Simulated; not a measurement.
Crystal: HfO2.

```
Hf O
1.0
     0.00000    2.55750    2.55750
     2.55750    0.00000    2.55750
     2.55750    2.55750    0.00000
Hf O
1 2
Cartesian
  0.0000 0.0000 0.0000
  3.8363 3.8363 3.8363
  1.2788 1.2788 1.2788
```

Measurements of this composition are mostly on another form, of space group No. 14.

Base run:

```yaml
Program: an electronic-structure code
Functional: LDA
Potentials_or_basis: all-electron LAPW, scalar-relativistic
Cutoff: 343 eV
Density_cutoff: 1370 eV
Basis_error_allowed: 0.002 eV/atom
k_mesh: 9 × 9 × 9
Occupations: fermi-dirac, width 0.05 eV
Spin: no spin polarisation
```

Its results: band gap on the k mesh 3.61 eV, indirect (least direct gap 3.73 eV); pressure -16.5 GPa.

Q: After a change of settings the same cell gave: band gap on the k mesh 3.69 eV, indirect (least direct gap 3.81 eV); pressure -10.2 GPa. Which change was it?
A. functional from LDA to PBEsol
B. functional from LDA to r2SCAN
C. functional from LDA to PBE; basis error allowed from 0.002 eV/atom to 0.001 eV/atom

A: A.

PBEsol binds less tightly than LDA, so the same cell stands under more pressure.

Caveats: spin-orbit coupling is left out, which moves the levels of the heavy elements; the mesh misses the band edges, which the band path finds closer together.

Not every run made on this cell is shown here.

Wall time of the runs with 3 atoms in the input: LDA band structure, 13 s; PBEsol band structure, 13 s; r2SCAN band structure, 15 s; PBE single point, 29 s. They ran on 2 threads of AMD EPYC 7571 or Arm Neoverse V1. This isn't a like-for-like benchmark. The hosts were shared with other jobs. The program was a development build.
